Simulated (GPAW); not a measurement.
Runs of GPAW 26.7.0 on YbS. The structure is cubic, space group Fm-3m (No. 225). Conventional cell: a = 5.677 Å, b = 5.677 Å, c = 5.677 Å, α = 90.00°, β = 90.00°, γ = 90.00°. Around Yb (site symmetry m-3m) lie 6 S at 2.84 Å. S (site symmetry m-3m) has 6 Yb at 2.84 Å as nearest neighbours. 

```tsv
task	level	potentials or basis	spin	k mesh	cutoff (eV)	maxiter	band path	band points	spin axis theta (degrees)	spin axis phi (degrees)	mesh quality	gap on the mesh (eV)	pressure (GPa)	moment (μB)
band structure	PBE	GPAW PAW data sets (gpaw-data 1.2.1), pw	collinear, ferromagnetic start, SOC	6 × 6 × 6	800	150	GXWKGLUWLK,UX	60	90	45	not flagged	-	-2.4	0.00
single point	HSE06	GPAW PAW data sets (gpaw-data 1.2.1), pw	collinear, ferromagnetic start	2 × 2 × 2	600	60	-	-	-	-	coarse	0.96	-	0.00
band structure	PBE	JTH PAW 2.0, PBE, pw	collinear, ferromagnetic start	6 × 6 × 6	800	150	GXWKGLUWLK,UX	80	-	-	not flagged	-	(a)	0.00
single point	PBE0	GPAW PAW data sets (gpaw-data 1.2.1), pw	collinear, ferromagnetic start	2 × 2 × 2	600	60	-	-	-	-	coarse	1.58	-	0.00
band structure	optPBE-vdW	GPAW PAW data sets (gpaw-data 1.2.1), pw	collinear, ferromagnetic start, SOC	6 × 6 × 6	800	150	GXWKGLUWLK,UX	80	54.7	45	not flagged	-	-	0.00
band structure	optB88-vdW	GPAW PAW data sets (gpaw-data 1.2.1), pw	collinear, ferromagnetic start, SOC	6 × 6 × 6	800	150	GXWKGLUWLK,UX	80	90	45	not flagged	-	-	0.00
```

Alike in all rows: cell as given; smearing fermi-dirac 0.05 eV.

Fill in the values left out.

(a) -2.6.

Caveats: some runs use coarse meshes; one-centre terms of the f shell are cut off; without U or exact exchange the f levels are misplaced, which can close gaps and shift moments and volumes (some runs); the PAW data sets were made with another functional, which shifts forces and pressure a little (some runs); spin-orbit coupling was added after a scalar SCF, so levels and gaps hold it while energy, forces, pressure and moments don't (some runs); this program's spin-orbit splittings come out too wide for heavy elements (some runs); spin-orbit coupling is left out, which moves the levels of the heavy elements (some runs); exact exchange converges slowly with the k mesh, and this mesh is small (some runs).

A k mesh can miss the band edges, and rows without SOC leave out spin-orbit coupling on Yb.

Wall times with 2 atoms in the input: PBE0 single point, 3.6 min on 4 MPI ranks; HSE06 single point, 3.7 min on 4 MPI ranks; optPBE-vdW band structure, 3.9 min on one thread; PBE band structure (2 runs), 3.2 to 5 min each on one thread; optB88-vdW band structure, 4.4 min on one thread. They ran on Arm Neoverse V1. The times give a sense of scale, and aren't a controlled comparison. The hosts were shared with other jobs.
